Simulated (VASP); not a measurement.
# SiS2 (I-42d) in VASP: reference runs

Reference runs on SiS2: the cell as given and a disturbed copy.

Program: VASP 6.6.1. These are calculated values, not measurements. Logs are shortened: lines on timing, memory, paths and dates and some standing lists are left out, and cuts for length are marked.

### Step 1. The crystal as given

It takes space group I-42d (No. 122, tetragonal). Conventional cell: a = 5.559 Å, b = 5.559 Å, c = 8.674 Å, α = 90.00°, β = 90.00°, γ = 90.00°. S (site symmetry 2) is surrounded by 2 Si at 2.14 Å. Around Si (site symmetry -4) lie 4 S at 2.14 Å.

The cell comes from a database or a generator and needn't be the stable form of this composition.

### Step 2. Single point, PBE

File INCAR:

```
PREC = Accurate
ENCUT = 520
EDIFF = 1E-7
ISMEAR = -1
SIGMA = 0.05
LREAL = F
LASPH = T
NELM = 60
ALGO = Normal
ISIF = 2
LWAVE = F
LCHARG = F
GGA = PE
NBANDS = 25
```

File KPOINTS:

```
regular mesh
0
Gamma
  7 7 7
```

File POSCAR:

```
SiS2
1.0
   -2.7796146958      2.7796146958      4.3369798791
    2.7796146958     -2.7796146958      4.3369798791
    2.7796146958      2.7796146958     -4.3369798791
S Si
4 2
Direct
    0.6579888700      0.6250000000      0.5329888700
    0.3750000000      0.9079888700      0.0329888700
    0.8750000000      0.3420111300      0.9670111300
    0.0920111300      0.1250000000      0.4670111300
    0.0000000000      0.0000000000      0.0000000000
    0.7500000000      0.2500000000      0.5000000000
```

Potentials or basis: VASP PAW PBE potentials, release 64 (S, Si).

Run with:

```sh
cat potpaw_PBE.64/S/POTCAR potpaw_PBE.64/Si/POTCAR > POTCAR
mpirun -np 1 vasp_std > vasp.out
```

OUTCAR:

```text
PREC = Accurate
   ENCUT = 520
   EDIFF = 1E-7
   ISMEAR = -1
   LREAL = F
   LASPH = T
   NELM = 60
   ISIF = 2
   GGA = PE

 ion  position               nearest neighbor table
   1  0.658  0.625  0.533-   5 2.14   6 2.14
   2  0.375  0.908  0.033-   5 2.14   6 2.14
   3  0.875  0.342  0.967-   5 2.14   6 2.14
   4  0.092  0.125  0.467-   5 2.14   6 2.14
   5  0.000  0.000  0.000-   1 2.14   2 2.14   3 2.14   4 2.14
   6  0.750  0.250  0.500-   1 2.14   2 2.14   3 2.14   4 2.14

  LATTYP: Found a body centered tetragonal cell.
 ALAT       =     5.5592293916
 C/A-ratio  =     1.5602809575

  Lattice vectors:

 A1 = (  -2.7796146958,   2.7796146958,   4.3369798791)
 A2 = (   2.7796146958,  -2.7796146958,   4.3369798791)
 A3 = (   2.7796146958,   2.7796146958,  -4.3369798791)

Analysis of symmetry for initial positions (statically):
=====================================================================
 Subroutine PRICEL returns:
 Original cell was already a primitive cell.

 Routine SETGRP: Setting up the symmetry group for a
 body centered tetragonal supercell.

 Subroutine GETGRP returns: Found  8 space group operations
 (whereof  4 operations were pure point group operations)
 out of a pool of 16 trial point group operations.

The static configuration has the point symmetry S_4 .
 The point group associated with its full space group is D_2d.

Analysis of symmetry for dynamics (positions and initial velocities):
=====================================================================
 Subroutine PRICEL returns:
 Original cell was already a primitive cell.

 Routine SETGRP: Setting up the symmetry group for a
 body centered tetragonal supercell.

 Subroutine GETGRP returns: Found  8 space group operations
 (whereof  4 operations were pure point group operations)
 out of a pool of 16 trial point group operations.

The dynamic configuration has the point symmetry S_4 .
 The point group associated with its full space group is D_2d.

 Subroutine INISYM returns: Found  8 space group operations
 (whereof  4 operations are pure point group operations),
 and found     1 'primitive' translations

----------------------------------------------------------------------------------------

                                     Primitive cell

  volume of cell :     134.0345
[... 86 lines left out ...]
   NGXF,Y,Z  is equivalent  to a cutoff of  27.27, 27.27, 27.27 a.u.
 SYSTEM =  unknown system
   PREC   = accura    normal or accurate (medium, high low for compatibility)
   ISTART =      0    job   : 0-new  1-cont  2-samecut
   ICHARG =      2    charge: 1-file 2-atom 10-const
   ISPIN  =      1    spin polarized calculation?
   LNONCOLLINEAR =      F non collinear calculations
   LSORBIT =      F    spin-orbit coupling
   LASPH  =      T    aspherical Exc in radial PAW
   ENCUT  =  520.0 eV  38.22 Ry    6.18 a.u.  10.88 10.88 10.88*2*pi/ulx,y,z
   NELM   =     60;   NELMIN=  2; NELMDL= -5     # of ELM steps
   EDIFF  = 0.1E-06   stopping-criterion for ELM
   LREAL  =      F    real-space projection
[... 7 lines left out ...]
   TEBEG  =    0.0;   TEEND  =   0.0 temperature during run
   PSTRESS=    0.0 pullay stress
   NELECT =      32.0000    total number of electrons
   NUPDOWN=      -1.0000    fix difference up-down
   EMIN   =  10.00;   EMAX   =-10.00  energy-range for DOS
   EFERMI =   0.00;   METHOD = LEGACY
   ISMEAR =    -1;   SIGMA  =   0.05  broadening in eV -4-tet -1-fermi 0-gaus
   EFERMI_NEDOS =   21; number of points for ismear=-14 and -15
   IALGO  =     38    algorithm
   IMIX   =      4    mixing-type and parameters
     AMIX     =   0.40;   BMIX     =  1.00
     AMIX_MAG =   1.60;   BMIX_MAG =  1.00
  volume/ion in A,a.u.               =      22.34       150.75
  Fermi-wavevector in a.u.,A,eV,Ry     =   1.015592  1.919191 14.033419  1.031427
  Thomas-Fermi vector in A             =   2.148887
   LORBIT       =      0    0 simple, 1 ext, 2 COOP (PROOUT), +10 PAW based schemes
   GGA     = PE    functional components
   LHFCALC =     F    Hartree Fock is set to
   AEXX    =    0.0000 exact exchange contribution
   IVDW    =     0    specifies the selected vdW correction
   LEPSILON=     F    determine dielectric tensor
   LRPA    =     F    only Hartree local field effects (RPA)
 non-spin polarized calculation
  energy-cutoff  :      520.00
  volume of cell :      134.03
 maximum number of plane-waves:      3633
 NGX is ok and might be reduce to    48
   NGX = 21   NGY = 21   NGZ = 21

 number of electron      32.0000001 magnetization

 Free energy of the ion-electron system (eV)
  ---------------------------------------------------
  ext. energy  EPLUGINS =         0.00000000
  ---------------------------------------------------
  free energy    TOTEN  =       -31.11529221 eV

  energy without entropy =      -31.11529221  energy(sigma->0) =      -31.11529221

 E-fermi :   3.7042     XC(G=0):  -8.7974

 val. band max:        2.6266317050   @ k =  -0.2857   0.4286   0.2857
 cond. band min:       5.8860123799   @ k =   0.0000   0.0000   0.0000
 fundamental gap:      3.2593806749
 Fermi energy:         3.7041749274

 k-point     1 :       0.0000    0.0000    0.0000
  band No.  band energies     occupation
      1     -11.4949      2.00000
      2      -9.1452      2.00000
      3      -9.1452      2.00000
      4      -8.6546      2.00000
      5      -5.7020      2.00000
      6      -2.1738      2.00000
[... 661 lines left out ...]
     24      10.3995      0.00000
     25      10.5899      0.00000

 [... further k-points ...]
[... 5 lines left out ...]
  --------------------------------------------------------------------------------------
  -------------------------------------------------------------------------------------
  Total        1.7070046      1.7070046      1.3370819      0.0000000     -0.0000000      0.0000000
  in kB       20.4046277     20.4046277     15.9827684      0.0000000     -0.0000000      0.0000000
  external PRESSURE =      18.9306746 kB  Pullay stress =       0.0000000 kB

 VOLUME and BASIS-vectors are now :
 -----------------------------------------------------------------------------
  energy-cutoff  :      520.00
  volume of cell :      134.03
      direct lattice vectors                 reciprocal lattice vectors
    -2.779614696  2.779614696  4.336979879     0.000000000  0.179881046  0.115287600
     2.779614696 -2.779614696  4.336979879     0.179881046  0.000000000  0.115287600
     2.779614696  2.779614696 -4.336979879     0.179881046  0.179881046  0.000000000

 POSITION                                       TOTAL-FORCE (eV/Angst)
 -----------------------------------------------------------------------------------
      1.38981      1.57320      3.25273        -0.000000     -0.214489     -0.000000
      1.57320     -1.38981      5.42122        -0.214489     -0.000000     -0.000000
      1.20641      4.16942      1.08424         0.214489     -0.000000      0.000000
      1.38981      1.20641     -1.08424         0.000000      0.214489      0.000000
      0.00000      0.00000      0.00000        -0.000000     -0.000000     -0.000000
     -0.00000      2.77961      2.16849        -0.000000     -0.000000      0.000000
 -----------------------------------------------------------------------------------
    total drift:                               -0.000000     -0.000000     -0.000000

  FREE ENERGIE OF THE ION-ELECTRON SYSTEM (eV)
  ---------------------------------------------------
  free  energy   TOTEN  =       -31.1152922111 eV

  energy  without entropy=      -31.1152922110  energy(sigma->0) =      -31.11529221
```

OSZICAR:

```text
N       E                     dE             d eps       ncg     rms          rms(c)
DAV:   1     0.147993683917E+03    0.14799E+03   -0.13128E+04  2000   0.107E+03
DAV:   2    -0.198608815350E+02   -0.16785E+03   -0.15736E+03  2693   0.189E+02
DAV:   3    -0.316313257300E+02   -0.11770E+02   -0.11665E+02  2675   0.529E+01
DAV:   4    -0.318441918016E+02   -0.21287E+00   -0.21264E+00  2520   0.864E+00
DAV:   5    -0.318499982062E+02   -0.58064E-02   -0.58042E-02  2684   0.140E+00    0.172E+01
DAV:   6    -0.311962873546E+02    0.65371E+00   -0.98940E-01  2325   0.417E+00    0.111E+01
DAV:   7    -0.311211028280E+02    0.75185E-01   -0.54540E-01  2455   0.316E+00    0.267E+00
DAV:   8    -0.311150860716E+02    0.60168E-02   -0.60638E-02  2462   0.116E+00    0.756E-01
DAV:   9    -0.311152181870E+02   -0.13212E-03   -0.39623E-03  2655   0.356E-01    0.293E-01
DAV:  10    -0.311152222609E+02   -0.40739E-05   -0.91423E-04  2436   0.143E-01    0.141E-01
DAV:  11    -0.311152762193E+02   -0.53958E-04   -0.97798E-05  2600   0.599E-02    0.286E-02
DAV:  12    -0.311152909361E+02   -0.14717E-04   -0.20530E-05  2567   0.254E-02    0.226E-02
DAV:  13    -0.311152920924E+02   -0.11563E-05   -0.25269E-06  2672   0.811E-03    0.753E-03
DAV:  14    -0.311152921963E+02   -0.10397E-06   -0.40703E-07  2535   0.359E-03    0.200E-03
DAV:  15    -0.311152922111E+02   -0.14770E-07   -0.71113E-08  1693   0.141E-03
   1 F= -.31115292E+02 E0= -.31115292E+02  d E =-.914027E-10
```

stdout:

```text
POSCAR found type information on POSCAR S Si
 POSCAR found :  2 types and       6 ions
 scaLAPACK will be used
 LDA part: xc-table for (Slater+PW92), standard interpolation
 POSCAR, INCAR and KPOINTS ok, starting setup
 FFT: planning ... GRIDC
 FFT: planning ... GRID_SOFT
 FFT: planning ... GRID
 WAVECAR not read
 entering main loop
```

Wall time 1.9 min (1 thread of AMD EPYC 9R45 (Zen 5), shared host); peak memory 0.32 GiB.

What came out:

* Free energy: -31.1153 eV
* Pressure: 1.9 GPa
* Largest force: 0.214 eV/Å
* Band gap on the k mesh: 3.26 eV, indirect (least direct gap 3.36 eV)

Forces in eV/Å, atoms in the order of the input:
```
S    0.000 -0.214  0.000
S   -0.214  0.000  0.000
S    0.214  0.000  0.000
S    0.000  0.214  0.000
Si   0.000  0.000  0.000
Si   0.000  0.000  0.000
```

Stress tensor (GPa, compression positive):
```
2.04 0.00 0.00
0.00 2.04 0.00
0.00 0.00 1.60
```

Caveat: an odd mesh through Γ misses points on the zone boundary, where band edges often lie.

### Step 3. Single point, PBE (atoms moved at random, drawn with an rms of 0.05 Å)

File INCAR:

```
SYSTEM = SiS2
ALGO     = Normal         ! electronic algorithm
EDIFF    = 1E-7           ! SCF threshold, eV
ENCUT    = 520            ! plane-wave cutoff, eV
GGA      = PE             ! functional
ISIF     = 2              ! what is computed and relaxed
ISMEAR   = -1             ! smearing method
LASPH    = .True.         ! aspherical terms in the spheres
LCHARG   = .False.        ! write CHGCAR
LREAL    = .False.        ! projectors in reciprocal space
LWAVE    = .False.        ! write WAVECAR
NBANDS   = 25             ! bands
NELM     = 80             ! most SCF steps
PREC     = Accurate       ! precision mode
SIGMA    = 0.05           ! smearing width, eV
```

File KPOINTS:

```
k-points
0
Gamma
  7 7 7
  0 0 0
```

File POSCAR:

```
SiS2
1.0
   -2.7796146958      2.7796146958      4.3369798791
    2.7796146958     -2.7796146958      4.3369798791
    2.7796146958      2.7796146958     -4.3369798791
S Si
4 2
Direct
    0.6577890000      0.6228800000      0.5316950000
    0.3658390000      0.9070470000      0.0387410000
    0.8722380000      0.3421730000      0.9686900000
    0.0789160000      0.1200970000      0.4532380000
    0.0048580000     -0.0021300000      0.0020290000
    0.7411400000      0.2511060000      0.4908310000
```

Potentials or basis: VASP PAW PBE potentials, release 64 (S, Si).

Run with:

```sh
cat potpaw_PBE.64/S/POTCAR potpaw_PBE.64/Si/POTCAR > POTCAR
mpirun -np 1 vasp_std > vasp.out
```

Run time: 7.8 min. Hardware: 1 thread of AMD EPYC 9R45 (Zen 5), shared host; peak memory 0.58 GiB.

Results (log left out):

```yaml
Free_energy: -30.9918 eV
Pressure: 3.3 GPa
Largest_force: 1.549 eV/Å
Band_gap_on_the_k_mesh: 3.27 eV, indirect (least direct gap 3.41 eV)
```

Forces on the atoms (eV/Å):
```
S    0.335 -0.571  0.258
S   -1.169  0.637  0.582
S   -0.379 -0.185  0.184
S    0.326  0.686 -0.313
Si   0.625 -1.390 -0.276
Si   0.263  0.824 -0.436
```

Stress tensor (GPa, compression positive):
```
 3.55 -1.21 -0.68
-1.21  3.82  1.10
-0.68  1.10  2.60
```

Levels at points of the mesh, in eV from the valence-band top:
```tsv
k point	band 12	band 13	band 14	band 15	band 16	band 17	band 18	band 19	band 20	band 21
(0.00, 0.00, 0.00)	-1.30	-1.23	-0.55	-0.45	-0.15	3.27	4.36	4.63	5.59	5.78
```

Caveat: an odd mesh through Γ misses points on the zone boundary, where band edges often lie.
